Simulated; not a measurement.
NbB2:

```
Nb B
1.0
     3.08600    0.00000    0.00000
    -1.54300    2.67255    0.00000
     0.00000    0.00000    3.30600
Nb B
1 2
Direct
  0.00000 0.00000 0.00000
  0.66667 0.33333 0.50000
  0.33333 0.66667 0.50000
```

* Program: an electronic-structure code
* Task: single point
* Functional: PBE
* Potentials or basis: all-electron LAPW, scalar-relativistic
* Cutoff: 298 eV (chosen from the basis error)
* Basis error allowed: 0.001 eV/atom
* k mesh: 10 × 10 × 8
* Occupations: fermi-dirac, width 0.05 eV
* Spin: no spin polarisation

On this cell: pressure 6.4 GPa; largest force under 0.003 eV/Å; band gap on the k mesh none (metal or under the smearing width).

The same run follows on a disturbed copy (atoms moved at random, drawn with an rms of 0.05 Å):

```
CELL_PARAMETERS angstrom
3.08600 0.00000 0.00000
-1.54300 2.67255 0.00000
0.00000 0.00000 3.30600
ATOMIC_POSITIONS crystal
Nb 0.99811 0.99417 0.01043
B 0.66036 0.33009 0.49481
B 0.34040 0.65553 0.51806
```

Q: What changes?

A: The energy (extrapolated to zero smearing) moves by +13.9 meV/atom; pressure 6.9 GPa; largest force 0.935 eV/Å; band gap on the k mesh none (metal or under the smearing width).

Forces on the atoms (eV/Å):
```
Nb   0.104 -0.040 -0.208
B    0.679 -0.299  0.569
B   -0.784  0.338 -0.361
```

Stress tensor (GPa, compression positive):
```
 7.31 -0.14  0.10
-0.14  7.06 -0.03
 0.10 -0.03  6.34
```

Run times: of two timed runs behind this (PBE single point; inputs of 3 atoms), the shorter took 7.4 s of wall time and the longer 70 s, on 2 threads of Arm Neoverse V1. Launch command: `dft run input.yaml --threads 2 --pin off --max-ram 5120MiB --backend cpu --events-out ev --progress --plain --runs-dir out`. The hosts were shared, so the times are rough. The program was a development build.
